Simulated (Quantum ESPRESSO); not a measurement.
# TiPt (Pm-3m) in Quantum ESPRESSO: equation of state

Aim: energy against volume of TiPt in PBE, for its equilibrium volume and stiffness.

All numbers are computed with Quantum ESPRESSO 7.5; they aren't measurements. Logs are shortened: lines on timing, memory, paths and dates and some standing lists are left out, and cuts for length are marked.

**1. The crystal as given**

Symmetry: Pm-3m, No. 221, cubic system. The conventional cell has a = 3.192 Å, b = 3.192 Å, c = 3.192 Å, α = 90.00°, β = 90.00°, γ = 90.00°. Pt (site symmetry m-3m) is surrounded by 8 Ti at 2.76 Å. Ti (site symmetry m-3m) is surrounded by 8 Pt at 2.76 Å.

**2. Single point, PBE, 15.29 Å³/atom**

Input file pw.in:

```
&CONTROL
  calculation = 'scf'
  prefix = 'pwscf'
  outdir = './tmp'
  pseudo_dir = './pseudo'
  tprnfor = .true.
  tstress = .true.
  disk_io = 'nowf'
/
&SYSTEM
  ibrav = 0
  nat = 2
  ntyp = 2
  ecutwfc = 55
  ecutrho = 440
  nbnd = 21
  occupations = 'smearing'
  smearing = 'fd'
  degauss = 0.00367493
/
&ELECTRONS
  conv_thr = 4d-10
  electron_maxstep = 120
  mixing_beta = 0.5
/
ATOMIC_SPECIES
Pt   195.0840 pt_pbe_v1.4.uspp.F.UPF
Ti    47.8670 ti_pbe_v1.4.uspp.F.UPF
CELL_PARAMETERS angstrom
   3.1268388590    0.0000000000    0.0000000000
   0.0000000000    3.1268388590    0.0000000000
   0.0000000000    0.0000000000    3.1268388590
ATOMIC_POSITIONS crystal
Pt     0.0000000000    0.0000000000    0.0000000000
Ti     0.5000000000    0.5000000000    0.5000000000
K_POINTS automatic
8 8 8 0 0 0
```

Potentials or basis: SSSP 1.3 efficiency PBE.

The run is started by

```console
> OMP_NUM_THREADS=1 pw.x -in pw.in > pw.out
```

pw.out:

```text
This program is part of the open-source Quantum ESPRESSO suite
     for quantum simulation of materials; please cite
[... 9 lines left out ...]
     --------------------
     sticks:   dense  smooth     PW     G-vecs:    dense   smooth      PW
     Sum        1225     609    193                32231    11363    2007

     Using Slab Decomposition

     bravais-lattice index     =            0
     lattice parameter (alat)  =       5.9089  a.u.
     unit-cell volume          =     206.3066 (a.u.)^3
     number of atoms/cell      =            2
     number of atomic types    =            2
     number of electrons       =        28.00
     number of Kohn-Sham states=           21
     kinetic-energy cutoff     =      55.0000  Ry
     charge density cutoff     =     440.0000  Ry
     scf convergence threshold =      4.0E-10
     mixing beta               =       0.5000
     number of iterations used =            8  plain     mixing
     Exchange-correlation=  SLA  PW   PBX  PBC
                           (   1   4   3   4   0   0   0)

     celldm(1)=   5.908869  celldm(2)=   0.000000  celldm(3)=   0.000000
     celldm(4)=   0.000000  celldm(5)=   0.000000  celldm(6)=   0.000000

     crystal axes: (cart. coord. in units of alat)
               a(1) = (   1.000000   0.000000   0.000000 )
               a(2) = (   0.000000   1.000000   0.000000 )
               a(3) = (   0.000000   0.000000   1.000000 )

     reciprocal axes: (cart. coord. in units 2 pi/alat)
               b(1) = (  1.000000  0.000000  0.000000 )
               b(2) = (  0.000000  1.000000  0.000000 )
               b(3) = (  0.000000  0.000000  1.000000 )

     PseudoPot. # 1 for Pt read from file:
     pt_pbe_v1.4.uspp.F.UPF
     Pseudo is Ultrasoft + core correction, Zval = 16.0
     Generated by new atomic code, or converted to UPF format
     Using radial grid of  985 points,  6 beta functions with:
                l(1) =   0
                l(2) =   0
                l(3) =   1
                l(4) =   1
                l(5) =   2
                l(6) =   2
     Q(r) pseudized with  8 coefficients,  rinner =    1.300   1.300   1.300
                                                       1.300   1.300

     PseudoPot. # 2 for Ti read from file:
     ti_pbe_v1.4.uspp.F.UPF
     Pseudo is Ultrasoft + core correction, Zval = 12.0
     Generated by new atomic code, or converted to UPF format
     Using radial grid of  851 points,  6 beta functions with:
                l(1) =   0
                l(2) =   0
                l(3) =   1
                l(4) =   1
                l(5) =   2
                l(6) =   2
     Q(r) pseudized with  6 coefficients,  rinner =    1.000   1.000   1.000
                                                       1.000   1.000

     atomic species   valence    mass     pseudopotential
     Pt               16.00   195.08400     Pt( 1.00)
     Ti               12.00    47.86700     Ti( 1.00)

     48 Sym. Ops., with inversion, found

   Cartesian axes

     site n.     atom                  positions (alat units)
         1        Pt     tau(   1) = (   0.0000000   0.0000000   0.0000000  )
         2        Ti     tau(   2) = (   0.5000000   0.5000000   0.5000000  )

     number of k points=    35  Fermi-Dirac smearing, width (Ry)=  0.0037
                       cart. coord. in units 2pi/alat
        k(    1) = (   0.0000000   0.0000000   0.0000000), wk =   0.0039062
        k(    2) = (   0.0000000   0.0000000   0.1250000), wk =   0.0234375
        k(    3) = (   0.0000000   0.0000000   0.2500000), wk =   0.0234375
        k(    4) = (   0.0000000   0.0000000   0.3750000), wk =   0.0234375
        k(    5) = (   0.0000000   0.0000000  -0.5000000), wk =   0.0117188
        k(    6) = (   0.0000000   0.1250000   0.1250000), wk =   0.0468750
[... 27 lines left out ...]
        k(   34) = (   0.3750000  -0.5000000  -0.5000000), wk =   0.0234375
        k(   35) = (  -0.5000000  -0.5000000  -0.5000000), wk =   0.0039062

     Dense  grid:    32231 G-vectors     FFT dimensions: (  40,  40,  40)

     Smooth grid:    11363 G-vectors     FFT dimensions: (  27,  27,  27)

     Check: negative core charge=   -0.000002

     Initial potential from superposition of free atoms

     starting charge      26.4999, renormalised to      28.0000

     negative rho (up, down):  1.964E-01 0.000E+00
     Starting wfcs are   22 randomized atomic wfcs

     Self-consistent Calculation

     iteration #  1     ecut=    55.00 Ry     beta= 0.50
     Davidson diagonalization with overlap
     ethr =  1.00E-02,  avg # of iterations =  2.6

     negative rho (up, down):  1.680E-01 0.000E+00

     total energy              =    -322.90875229 Ry
     estimated scf accuracy    <      12.77465138 Ry

     iteration #  2     ecut=    55.00 Ry     beta= 0.50
     Davidson diagonalization with overlap
     ethr =  1.00E-02,  avg # of iterations =  3.1

     negative rho (up, down):  1.758E-01 0.000E+00

     total energy              =    -330.17638196 Ry
     estimated scf accuracy    <      13.38048649 Ry
[... 91 lines left out ...]
     iteration # 13     ecut=    55.00 Ry     beta= 0.50
     Davidson diagonalization with overlap
     ethr =  1.49E-09,  avg # of iterations =  1.5

     negative rho (up, down):  1.754E-01 0.000E+00

     total energy              =    -330.05888833 Ry
     estimated scf accuracy    <          5.2E-10 Ry

     iteration # 14     ecut=    55.00 Ry     beta= 0.50
     Davidson diagonalization with overlap
     ethr =  1.87E-12,  avg # of iterations =  4.5

     negative rho (up, down):  1.754E-01 0.000E+00

     End of self-consistent calculation

          k = 0.0000 0.0000 0.0000 (  1365 PWs)   bands (ev):

   -38.0962 -33.8298 -33.8298 -33.8298 -14.2548 -14.2548 -14.2548  10.4037
    13.3822  13.3822  16.2481  16.2481  16.2481  20.1092  20.1092  21.8293
    21.8293  21.8293  27.1761  27.1761  27.1761

          k = 0.0000 0.0000 0.1250 (  1390 PWs)   bands (ev):

   -38.0946 -33.8377 -33.8290 -33.8290 -14.2853 -14.2538 -14.2538  10.7140
    13.5046  13.5902  16.1809  16.1809  16.3234  19.8699  20.1833  21.3407
    21.3407  21.6988  25.9518  28.0558  28.0558

          k = 0.0000 0.0000 0.2500 (  1422 PWs)   bands (ev):

   -38.0909 -33.8565 -33.8269 -33.8269 -14.3582 -14.2515 -14.2515  11.5583
    13.8373  14.1504  16.0256  16.0256  16.5198  19.2623  20.2246  20.4711
    20.4711  21.3710  23.7995  30.0682  30.0682
[... 55 lines left out ...]
          k = 0.0000 0.3750 0.3750 (  1420 PWs)   bands (ev):

   -38.0681 -33.8808 -33.8777 -33.8201 -14.4012 -14.3921 -14.2331  13.1611
    13.6575  15.1207  15.3565  16.4943  16.9665  19.4060  20.0756  20.1631
    21.3565  22.0380  22.6777  26.5795  30.2181

          k = 0.0000 0.3750-0.5000 (  1428 PWs)   bands (ev):

   -38.0649 -33.8886 -33.8800 -33.8193 -14.4217 -14.3909 -14.2304  13.2248
    13.4384  15.0570  15.1369  16.8058  18.3456  18.7376  20.1821  20.2807
    21.8074  21.9235  22.0349  26.5435  29.4462

          k = 0.0000-0.5000-0.5000 (  1452 PWs)   bands (ev):

   -38.0613 -33.8896 -33.8896 -33.8186 -14.4151 -14.4151 -14.2273  13.1625
    13.2532  14.9463  14.9463  17.8681  18.5498  19.4518  19.4518  20.5363
    21.7422  22.0896  22.0896  25.7984  28.8939

          k = 0.1250 0.1250 0.1250 (  1412 PWs)   bands (ev):

   -38.0907 -33.8377 -33.8377 -33.8339 -14.2887 -14.2779 -14.2779  11.3029
    13.8624  13.8624  15.9482  15.9482  16.3986  19.9807  19.9807  20.2680
    21.3557  21.3557  27.3452  27.3452  27.4174

          k = 0.1250 0.1250 0.2500 (  1415 PWs)   bands (ev):

   -38.0858 -33.8567 -33.8355 -33.8340 -14.3516 -14.2773 -14.2757  12.0764
    14.1337  14.4011  15.7289  15.7341  16.2641  19.6237  19.9607  20.2405
    20.4939  21.4254  24.9974  28.5231  29.1395

          k = 0.1250 0.1250 0.3750 (  1416 PWs)   bands (ev):
[... 29 lines left out ...]
          k = 0.1250 0.3750 0.3750 (  1427 PWs)   bands (ev):

   -38.0654 -33.8798 -33.8772 -33.8295 -14.3989 -14.3918 -14.2601  13.4958
    13.8362  15.0206  15.1780  16.4689  16.7851  19.3495  19.8328  20.3472
    21.5938  21.9379  23.7068  26.4460  30.1615

          k = 0.1250 0.3750-0.5000 (  1418 PWs)   bands (ev):

   -38.0622 -33.8877 -33.8789 -33.8287 -14.4206 -14.3904 -14.2576  13.5827
    13.5947  14.9426  15.0313  16.7231  18.3564  18.4328  19.7106  20.4502
    21.6680  22.6531  22.8943  26.4162  29.3722

          k = 0.1250-0.5000-0.5000 (  1416 PWs)   bands (ev):

   -38.0587 -33.8884 -33.8884 -33.8278 -14.4150 -14.4150 -14.2550  13.4156
    13.5335  14.8613  14.8613  17.8786  18.5858  18.9033  18.9033  20.6799
    21.7523  22.9227  22.9227  25.6032  28.7895

          k = 0.2500 0.2500 0.2500 (  1412 PWs)   bands (ev):

   -38.0727 -33.8563 -33.8563 -33.8526 -14.3405 -14.3336 -14.3336  13.4540
    14.9405  14.9405  15.2198  15.2691  15.2691  19.9899  19.9899  20.7355
    20.7355  21.1597  26.9601  27.1539  27.1539

          k = 0.2500 0.2500 0.3750 (  1425 PWs)   bands (ev):

   -38.0659 -33.8770 -33.8540 -33.8539 -14.3998 -14.3320 -14.3268  13.9960
    14.6591  14.8744  15.1245  15.2143  16.2995  19.5050  19.7066  20.4178
    21.2672  22.1100  24.8937  27.4442  28.8706

          k = 0.2500 0.2500-0.5000 (  1432 PWs)   bands (ev):

   -38.0631 -33.8860 -33.8542 -33.8530 -14.4260 -14.3313 -14.3222  14.0804
    14.4939  14.8099  15.1968  15.2336  17.6628  18.4015  19.5675  20.3407
    21.5147  23.0783  23.5051  27.8719  30.1774

          k = 0.2500 0.3750 0.3750 (  1438 PWs)   bands (ev):

   -38.0587 -33.8772 -33.8759 -33.8521 -14.3933 -14.3910 -14.3247  14.0232
    14.6601  14.7921  14.8357  16.3929  16.4250  19.3211  19.3592  20.8308
    21.4159  23.1097  25.3294  26.1071  29.0644

          k = 0.2500 0.3750-0.5000 (  1432 PWs)   bands (ev):

   -38.0557 -33.8858 -33.8763 -33.8513 -14.4179 -14.3891 -14.3227  13.9172
    14.5955  14.6907  14.8494  16.4850  17.9204  18.3183  19.2694  20.8989
    21.6311  24.0035  24.2742  26.1620  29.2780

          k = 0.2500-0.5000-0.5000 (  1436 PWs)   bands (ev):

   -38.0526 -33.8858 -33.8858 -33.8504 -14.4145 -14.4145 -14.3213  13.8168
    14.5856  14.6650  14.6650  17.9042  18.0817  18.0817  18.6347  21.0753
    21.7767  24.5801  24.5801  25.0345  28.5859

          k = 0.3750 0.3750 0.3750 (  1430 PWs)   bands (ev):

   -38.0520 -33.8747 -33.8745 -33.8745 -14.3901 -14.3901 -14.3863  14.2157
    14.5797  14.5797  16.1326  16.2956  16.2956  19.0238  19.0238  21.4019
    21.4019  24.1485  25.7425  27.1173  27.1173

          k = 0.3750 0.3750-0.5000 (  1426 PWs)   bands (ev):

   -38.0492 -33.8839 -33.8741 -33.8735 -14.4152 -14.3898 -14.3853  14.1907
    14.4959  14.5606  16.1637  16.2493  17.5987  18.2263  18.9148  21.4082
    21.6816  24.4585  25.6903  26.3793  28.5335

          k = 0.3750-0.5000-0.5000 (  1424 PWs)   bands (ev):

   -38.0465 -33.8831 -33.8831 -33.8727 -14.4141 -14.4141 -14.3870  14.2313
    14.4803  14.4803  16.0924  17.5101  17.5101  17.9300  18.4797  21.5669
    21.8012  24.1823  26.4782  26.4782  28.5856

          k =-0.5000-0.5000-0.5000 (  1376 PWs)   bands (ev):

   -38.0439 -33.8819 -33.8819 -33.8819 -14.4140 -14.4140 -14.4140  14.4070
    14.4070  14.4070  17.3098  17.3098  17.3098  17.9408  17.9408  21.8114
    21.8114  23.6616  28.0072  28.0072  28.0072

     the Fermi energy is    19.4312 ev

!    total energy              =    -330.05888833 Ry
     estimated scf accuracy    <          7.4E-11 Ry
     smearing contrib. (-TS)   =      -0.00199496 Ry
     internal energy E=F+TS    =    -330.05689338 Ry

     The total energy is F=E-TS. E is the sum of the following terms:
     one-electron contribution =     -59.09693077 Ry
     hartree contribution      =      48.26481604 Ry
     xc contribution           =     -75.03889724 Ry
     ewald contribution        =    -244.18588141 Ry

     convergence has been achieved in  14 iterations

     negative rho (up, down):  1.754E-01 0.000E+00

     Forces acting on atoms (cartesian axes, Ry/au):

     atom    1 type  1   force =     0.00000000    0.00000000    0.00000000
     atom    2 type  2   force =     0.00000000    0.00000000    0.00000000

     Total force =     0.000000     Total SCF correction =     0.000000

     Computing stress (Cartesian axis) and pressure

     negative rho (up, down):  1.754E-01 0.000E+00
          total   stress  (Ry/bohr**3)                   (kbar)     P=      100.82
   0.00068535   0.00000000   0.00000000          100.82        0.00        0.00
   0.00000000   0.00068535   0.00000000            0.00      100.82        0.00
   0.00000000   0.00000000   0.00068535            0.00        0.00      100.82

=------------------------------------------------------------------------------=
   JOB DONE.
=------------------------------------------------------------------------------=
```

Run time: 28 s. Hardware: 1 thread of Arm Neoverse V1, shared host; peak memory 0.15 GiB.

Results:

* Free energy: -4490.6799 eV
* Pressure: 10.1 GPa
* Band gap on the k mesh: none (metal or under the smearing width)

**3. Single point, PBE, 15.61 Å³/atom**

pw.in, as its differences from that of step 2:

```diff
@@ -29,5 +29,5 @@
 CELL_PARAMETERS angstrom
-   3.1268388590    0.0000000000    0.0000000000
-   0.0000000000    3.1268388590    0.0000000000
-   0.0000000000    0.0000000000    3.1268388590
+   3.1488595765    0.0000000000    0.0000000000
+   0.0000000000    3.1488595765    0.0000000000
+   0.0000000000    0.0000000000    3.1488595765
 ATOMIC_POSITIONS crystal
```

Potentials or basis: SSSP 1.3 efficiency PBE.

The run is started by

```console
> OMP_NUM_THREADS=1 pw.x -in pw.in > pw.out
```

Wall time 28 s (1 thread of Arm Neoverse V1, shared host); peak memory 0.16 GiB.

Results (log left out):

| Quantity | Value |
| --- | --- |
| Free energy | -4490.7118 eV |
| Pressure | 5.5 GPa |
| Band gap on the k mesh | none (metal or under the smearing width) |

**4. Single point, PBE, 15.94 Å³/atom**

pw.in, as its differences from that of step 3:

```diff
@@ -29,5 +29,5 @@
 CELL_PARAMETERS angstrom
-   3.1488595765    0.0000000000    0.0000000000
-   0.0000000000    3.1488595765    0.0000000000
-   0.0000000000    0.0000000000    3.1488595765
+   3.1705765357    0.0000000000    0.0000000000
+   0.0000000000    3.1705765357    0.0000000000
+   0.0000000000    0.0000000000    3.1705765357
 ATOMIC_POSITIONS crystal
```

The run is started by

```console
> OMP_NUM_THREADS=1 pw.x -in pw.in > pw.out
```

Wall time 34 s (1 thread of Arm Neoverse V1, shared host); peak memory 0.16 GiB.

Results (log left out):

- Free energy: -4490.7260 eV
- Pressure: 1.4 GPa
- Band gap on the k mesh: none (metal or under the smearing width)

(Continued in part 2 of 2.)
